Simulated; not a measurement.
RbCl, DFT, PBE, all-electron LAPW, Dirac equation with spin-orbit coupling, run on 1 thread of Intel(R) Xeon(R) 6975P-C (Granite Rapids) on a shared host.

The geometry is COD entry 1011313, unchecked; take it as a test cell.

Command: `dft run input.yaml --threads 1 --pin off --max-ram 2048MiB --backend cpu --events-out ev --progress --plain --runs-dir out`

```yaml
crystal:
  lattice:
    - [3.742, 0.0, 0.0]
    - [0.0, 3.742, 0.0]
    - [0.0, 0.0, 3.742]
  atoms:
    - { symbol: Rb, position: [0.0, 0.0, 0.0] }
    - { symbol: Cl, position: [0.5, 0.5, 0.5] }
kpoints:
  mp_grid: { grid: [7, 7, 7] }
  band_path:
    path:
      - [0.0, 0.0, 0.0]
      - [0.0, 0.5, 0.0]
      - [0.5, 0.5, 0.0]
      - [0.0, 0.0, 0.0]
      - [0.5, 0.5, 0.5]
      - [0.0, 0.5, 0.0]
      - [0.5, 0.5, 0.5]
      - [0.5, 0.5, 0.0]
    npoints: 5
scf:
  occupations: { method: fermi_dirac, width: 0.02 }
hamiltonian:
  xc: pbe
  pseudopotentials: { kind: all_electron, lapw: { basis_error: 0.00025 } }
output:
  forces: true
  stress: true
  eigenvalues: true
magnetization:
  noncollinear: true
  spin_orbit: true
```

**Question.** How large is the problem that the program sets up?

**Answer.** 20 irreducible k-points, 251 plane waves at Γ, 48 bands.

**Question.** Estimate the wall time and the peak memory.

**Answer.** 26 s of wall time for 8 SCF iterations, with a peak of 0.49 GiB. Times on shared machines scatter by tens of per cent.

**Question.** And the same cell and mesh by PAW with the default files, asked for forces, stress, eigenvalues, efg, write_density, write_potential, elf, noncollinear, spin_orbit and the same band path, on the same hardware?

**Answer.** 6.2 s, peak memory 0.51 GiB.
